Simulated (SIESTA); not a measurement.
AlN: equation of state with BLYP

AlN:

```
Al N
1.0
     0.00000    2.18399    2.18399
     2.18399    0.00000    2.18399
     2.18399    2.18399    0.00000
Al N
1 1
Direct
  0.00000 0.00000 0.00000
  0.25000 0.25000 0.25000
```

Measurements of this composition are mostly on another form, of space group No. 186.

```yaml
Program: SIESTA 5.4.2
Task: equation of state
Functional: BLYP
Potentials_or_basis: PseudoDojo 0.4 standard (PBE files)
Basis: DZP (energy shift 0.002 Ry; radii capped at 9.5 bohr)
Grid_cutoff: 800 Ry
Energy_shift: 0.002 Ry
k_mesh: 10 × 10 × 10
Occupations: fermi-dirac, width 0.05 eV
Spin: no spin polarisation
```

```json
{"Equilibrium volume": "11.01 Å³/atom (rough: see the caveat)", "Bulk modulus": "181 GPa (rough)"}
```

Energy against volume, from the lowest point:
```tsv
volume (Å³/atom)	energy (meV/atom)
9.792	91.46
10.001	60.94
10.209	37.25
10.417	19.83
10.626	8.12
10.834	1.65
11.042	0.00
```

Run time: 9.4 min on 1 thread of Arm Neoverse V2, on a shared host, peak memory 0.37 GiB.

Caveat: the minimum lies near or beyond the end of the volumes run; the potentials were made for another functional, which shifts forces and pressure; the basis of atomic orbitals isn't converged, which shifts pressures, moduli and gaps.
